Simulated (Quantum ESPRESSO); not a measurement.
# TePt (R-3m) in Quantum ESPRESSO: reference runs

How does TePt come out in PBE? The cell is run as given.

Program: Quantum ESPRESSO 7.5. These are calculated values, not measurements. Logs are shortened: lines on timing, memory, paths and dates and some standing lists are left out, and cuts for length are marked.

## Step 1: The crystal as given

Symmetry: R-3m, No. 166, trigonal system. The conventional cell has a = 3.963 Å, b = 3.963 Å, c = 19.983 Å, α = 90.00°, β = 90.00°, γ = 120.00°. Pt (site symmetry 3m) has 3 Te at 2.59 Å and 3 Pt at 2.72 Å as nearest neighbours. Te (site symmetry 3m) is surrounded by 3 Pt at 2.59 Å.

## Step 2: Single point, PBE

pw.in reads:

```
&CONTROL
  calculation = 'scf'
  prefix = 'pwscf'
  outdir = './tmp'
  pseudo_dir = './pseudo'
  tprnfor = .true.
  tstress = .true.
  disk_io = 'low'
/
&SYSTEM
  ibrav = 0
  celldm(1) = 8
  nat = 4
  ntyp = 2
  ecutwfc = 55
  ecutrho = 440
  nbnd = 31
  occupations = 'smearing'
  smearing = 'fd'
  degauss = 0.00367493
/
&ELECTRONS
  conv_thr = 8d-10
  electron_maxstep = 120
  mixing_beta = 0.5
/
ATOMIC_SPECIES
Pt   195.0840 pt_pbe_v1.4.uspp.F.UPF
Te   127.6000 Te_pbe_v1.uspp.F.UPF
CELL_PARAMETERS alat
  0.4680771595442   0.2702444740694   1.5734411227369
 -0.4680771595442   0.2702444740694   1.5734411227369
  0.0000000000000  -0.5404889481388   1.5734411227369
ATOMIC_POSITIONS crystal
Pt     0.1296666667    0.1296666667    0.1296666667
Pt     0.8703333333    0.8703333333    0.8703333333
Te     0.4020000000    0.4020000000    0.4020000000
Te     0.5980000000    0.5980000000    0.5980000000
K_POINTS automatic
8 8 8 0 0 0
```

pp_density.in reads:

```
&INPUTPP
  prefix = 'pwscf'
  outdir = './tmp'
  filplot = 'density.dat'
  plot_num = 0
/
&PLOT
  nfile = 1
  filepp(1) = 'density.dat'
  iflag = 3
  output_format = 6
  fileout = 'density.cube'
/
```

pp_potential.in reads:

```
&INPUTPP
  prefix = 'pwscf'
  outdir = './tmp'
  filplot = 'potential.dat'
  plot_num = 11
/
&PLOT
  nfile = 1
  filepp(1) = 'potential.dat'
  iflag = 3
  output_format = 6
  fileout = 'potential.cube'
/
```

Potentials or basis: SSSP 1.3 efficiency PBE.

Started as:

```
> OMP_NUM_THREADS=1 mpirun -n 2 pw.x -nk 2 -in pw.in > pw.out
> OMP_NUM_THREADS=1 mpirun -n 1 pp.x -in pp_density.in > pp_density.out
> OMP_NUM_THREADS=1 mpirun -n 1 pp.x -in pp_potential.in > pp_potential.out
```

pw.out:

```text
This program is part of the open-source Quantum ESPRESSO suite
     for quantum simulation of materials; please cite
[... 13 lines left out ...]
     --------------------
     sticks:   dense  smooth     PW     G-vecs:    dense   smooth      PW
     Sum        3341    1673    517                95173    33743    5817

     Using Slab Decomposition

     bravais-lattice index     =            0
     lattice parameter (alat)  =       8.0000  a.u.
     unit-cell volume          =     611.4289 (a.u.)^3
     number of atoms/cell      =            4
     number of atomic types    =            2
     number of electrons       =        44.00
     number of Kohn-Sham states=           31
     kinetic-energy cutoff     =      55.0000  Ry
     charge density cutoff     =     440.0000  Ry
     scf convergence threshold =      8.0E-10
     mixing beta               =       0.5000
     number of iterations used =            8  plain     mixing
     Exchange-correlation= SLA  PW   PBE  PBE
                           (   1   4   3   4   0   0   0)

     celldm(1)=   8.000000  celldm(2)=   0.000000  celldm(3)=   0.000000
     celldm(4)=   0.000000  celldm(5)=   0.000000  celldm(6)=   0.000000

     crystal axes: (cart. coord. in units of alat)
               a(1) = (   0.468077   0.270244   1.573441 )
               a(2) = (  -0.468077   0.270244   1.573441 )
               a(3) = (   0.000000  -0.540489   1.573441 )

     reciprocal axes: (cart. coord. in units 2 pi/alat)
               b(1) = (  1.068200  0.616726  0.211850 )
               b(2) = ( -1.068200  0.616726  0.211850 )
               b(3) = (  0.000000 -1.233451  0.211850 )

     PseudoPot. # 1 for Pt read from file:
     pt_pbe_v1.4.uspp.F.UPF
     Pseudo is Ultrasoft + core correction, Zval = 16.0
     Generated by new atomic code, or converted to UPF format
     Using radial grid of  985 points,  6 beta functions with:
                l(1) =   0
                l(2) =   0
                l(3) =   1
                l(4) =   1
                l(5) =   2
                l(6) =   2
     Q(r) pseudized with  8 coefficients,  rinner =    1.300   1.300   1.300
                                                       1.300   1.300

     PseudoPot. # 2 for Te read from file:
     Te_pbe_v1.uspp.F.UPF
     Pseudo is Ultrasoft + core correction, Zval =  6.0
     Generated by new atomic code, or converted to UPF format
     Using radial grid of  891 points,  5 beta functions with:
                l(1) =   0
                l(2) =   0
                l(3) =   1
                l(4) =   1
                l(5) =   2
     Q(r) pseudized with  6 coefficients,  rinner =    1.800   1.800   1.800
                                                       1.800   1.800

     atomic species   valence    mass     pseudopotential
     Pt               16.00   195.08400     Pt( 1.00)
     Te                6.00   127.60000     Te( 1.00)

     12 Sym. Ops., with inversion, found

   Cartesian axes

     site n.     atom                  positions (alat units)
         1        Pt     tau(   1) = (   0.0000000   0.0000000   0.6120686  )
         2        Pt     tau(   2) = (   0.0000000   0.0000000   4.1082548  )
         3        Te     tau(   3) = (  -0.0000000  -0.0000000   1.8975700  )
         4        Te     tau(   4) = (   0.0000000   0.0000000   2.8227534  )

     number of k points=    65  Fermi-Dirac smearing, width (Ry)=  0.0037
                       cart. coord. in units 2pi/alat
        k(    1) = (   0.0000000   0.0000000   0.0000000), wk =   0.0039062
        k(    2) = (   0.0000000  -0.1541814   0.0264812), wk =   0.0234375
        k(    3) = (   0.0000000  -0.3083628   0.0529625), wk =   0.0234375
        k(    4) = (   0.0000000  -0.4625441   0.0794437), wk =   0.0234375
        k(    5) = (  -0.0000000   0.6167255  -0.1059249), wk =   0.0117188
        k(    6) = (  -0.1335250  -0.0770907   0.0529625), wk =   0.0234375
[... 57 lines left out ...]
        k(   64) = (   0.9346750   0.3854535  -0.1059249), wk =   0.0234375
        k(   65) = (  -0.0000000   0.0000000  -0.3177748), wk =   0.0039062

     Dense  grid:    95173 G-vectors     FFT dimensions: (  90,  90,  90)

     Smooth grid:    33743 G-vectors     FFT dimensions: (  64,  64,  64)

     Initial potential from superposition of free atoms

     starting charge      42.9995, renormalised to      44.0000

     negative rho (up, down):  3.759E-01 0.000E+00
     Starting wfcs are   32 randomized atomic wfcs

     Self-consistent Calculation

     iteration #  1     ecut=    55.00 Ry     beta= 0.50
     Davidson diagonalization with overlap
     ethr =  1.00E-02,  avg # of iterations =  6.3

     negative rho (up, down):  3.479E-01 0.000E+00

     total energy              =    -473.20370206 Ry
     estimated scf accuracy    <       2.82602419 Ry

     iteration #  2     ecut=    55.00 Ry     beta= 0.50
     Davidson diagonalization with overlap
     ethr =  6.42E-03,  avg # of iterations =  2.0
[... 78 lines left out ...]
     iteration # 11     ecut=    55.00 Ry     beta= 0.50
     Davidson diagonalization with overlap
     ethr =  1.63E-11,  avg # of iterations =  2.4

     negative rho (up, down):  3.502E-01 0.000E+00

     End of self-consistent calculation

          k = 0.0000 0.0000 0.0000 (  4211 PWs)   bands (ev):

   -40.5525 -40.5525 -40.4237 -40.4237 -40.3808 -40.2798  -1.0799   0.4613
     5.4810   6.7708   6.7708   7.4431   7.4431   7.9035   9.2151   9.2151
    10.2875  10.2875  10.5381  12.9616  12.9616  13.1370  13.5655  15.1461
    15.1461  16.8692  18.3783  18.6282  18.6282  20.4162  20.4162

          k = 0.0000-0.1542 0.0265 (  4196 PWs)   bands (ev):

   -40.5549 -40.5529 -40.4402 -40.4217 -40.3650 -40.2801  -0.9197   0.5175
     5.6410   6.8058   6.8448   7.2336   7.6486   7.9632   8.8472   8.9863
    10.2599  10.3137  10.6134  11.7021  12.8731  13.3980  14.0094  14.5230
    14.7232  17.5498  17.9314  18.5934  19.0749  19.6136  20.7480
[... 274 lines left out ...]
          k = 0.6676 0.0771-0.1324 (  4223 PWs)   bands (ev):

   -40.5766 -40.5322 -40.5126 -40.4076 -40.3025 -40.2941   0.5998   0.7904
     6.2993   6.5372   6.9555   7.2138   7.4854   8.2258   8.7165   9.0152
     9.1884   9.6616   9.9575  10.3643  10.5312  11.6240  11.7741  13.4654
    15.6871  15.8715  18.8519  19.3294  20.2034  21.1736  21.6128

          k = 0.6676-0.0771-0.1059 (  4238 PWs)   bands (ev):

   -40.5766 -40.5322 -40.5126 -40.4076 -40.3026 -40.2941   0.5043   0.9048
     6.1276   6.3682   6.9232   7.3171   7.6902   8.3582   8.9678   8.9714
     9.5333   9.7723   9.7747  10.2291  10.8015  11.0077  11.0905  13.7364
    15.4271  17.1610  18.9090  19.0543  19.4762  21.5866  21.8630

          k = 0.5341 0.3084-0.1324 (  4210 PWs)   bands (ev):

   -40.5676 -40.5513 -40.4945 -40.4111 -40.3097 -40.2901   0.4764   0.6865
     5.6487   6.2964   7.2265   7.3208   8.2168   8.4125   8.8419   9.4642
     9.5025   9.7976   9.8239  10.4263  10.6517  10.6678  11.5245  14.6243
    15.6142  17.0387  17.4334  18.5001  18.5760  19.5538  23.2227
[... 141 lines left out ...]
          k =-0.0000 0.0000-0.3178 (  4206 PWs)   bands (ev):

   -40.5525 -40.5525 -40.4238 -40.4238 -40.3809 -40.2798  -0.5012  -0.3956
     6.7939   6.7939   6.8151   7.3860   7.3860   7.4410   9.2411   9.2411
    10.3011  10.3011  10.5840  10.6800  13.5185  13.5185  14.2125  14.2125
    15.8101  16.8690  17.0433  19.0608  19.0608  20.6097  20.6097

     the Fermi energy is    12.2890 ev

!    total energy              =    -474.46920603 Ry
     estimated scf accuracy    <          7.3E-10 Ry
     smearing contrib. (-TS)   =      -0.00125961 Ry
     internal energy E=F+TS    =    -474.46794642 Ry

     The total energy is F=E-TS. E is the sum of the following terms:
     one-electron contribution =    -220.07313018 Ry
     hartree contribution      =     135.35986157 Ry
     xc contribution           =    -142.85926627 Ry
     ewald contribution        =    -246.89541154 Ry

     convergence has been achieved in  11 iterations

     negative rho (up, down):  3.502E-01 0.000E+00

     Forces acting on atoms (cartesian axes, Ry/au):

     atom    1 type  1   force =    -0.00000000   -0.00000000    0.01455684
     atom    2 type  1   force =    -0.00000000   -0.00000000   -0.01455684
     atom    3 type  2   force =    -0.00000000    0.00000000   -0.02459005
     atom    4 type  2   force =    -0.00000000   -0.00000000    0.02459005

     Total force =     0.040412     Total SCF correction =     0.000060

     Computing stress (Cartesian axis) and pressure

     negative rho (up, down):  3.502E-01 0.000E+00
          total   stress  (Ry/bohr**3)                   (kbar)     P=       62.83
   0.00047372   0.00000000  -0.00000000           69.69        0.00       -0.00
  -0.00000000   0.00047372   0.00000000           -0.00       69.69        0.00
  -0.00000000  -0.00000000   0.00033380           -0.00       -0.00       49.10

=------------------------------------------------------------------------------=
   JOB DONE.
=------------------------------------------------------------------------------=
```

pp_density.out:

```text
This program is part of the open-source Quantum ESPRESSO suite
     for quantum simulation of materials; please cite
         "P. Giannozzi et al., J. Phys.:Condens. Matter 21 395502 (2009);
         "P. Giannozzi et al., J. Phys.:Condens. Matter 29 465901 (2017);
         "P. Giannozzi et al., J. Chem. Phys. 152 154105 (2020);
     in publications or presentations arising from this work. More details at

     IMPORTANT: XC functional enforced from input :
     Exchange-correlation= PBE
                           (   1   4   3   4   0   0   0)
     Any further DFT definition will be discarded
     Please, verify this is what you really want

     G-vector sticks info
     --------------------
     sticks:   dense  smooth     PW     G-vecs:    dense   smooth      PW
     Sum        3341    1673    517                95173    33743    5817

     Using Slab Decomposition

     negative rho (up, down):  3.502E-01 0.000E+00

     Calling punch_plot, plot_num =   0
     Writing data to file  density.dat
     Reading data from file  density.dat

     Writing data to be plotted to file density.cube
     Plot Type: 3D                     Output format: Gaussian cube

=------------------------------------------------------------------------------=
   JOB DONE.
=------------------------------------------------------------------------------=
```

Run time: 4.9 min. Hardware: 2 MPI ranks of AMD EPYC 7R43 (Zen 3), shared host; peak memory 0.66 GiB.

What came out:

| Item | Value |
| --- | --- |
| Free energy | -6455.4824 eV |
| Pressure | 6.3 GPa |
| Largest force | 0.632 eV/Å |
| Band gap on the k mesh | none (metal or under the smearing width) |

Forces in eV/Å, atoms in the order of the input:
```
Pt   0.000  0.000  0.374
Pt   0.000  0.000 -0.374
Te   0.000  0.000 -0.632
Te   0.000  0.000  0.632
```

Levels at points of the mesh, in eV from the Fermi level:
```csv
k point,band 20,band 21,band 22,band 23,band 24,band 25
"(0.00, 0.00, 0.00)",0.67,0.67,0.85,1.28,2.86,2.86
"(0.00, 0.00, -0.50)",-1.96,-1.89,-1.05,0.31,1.34,1.99
"(0.00, -0.50, -0.50)",-1.83,-1.72,-1.32,-1.17,2.53,3.84
"(-0.50, -0.50, -0.50)",-1.61,1.23,1.23,1.92,1.92,3.52
```
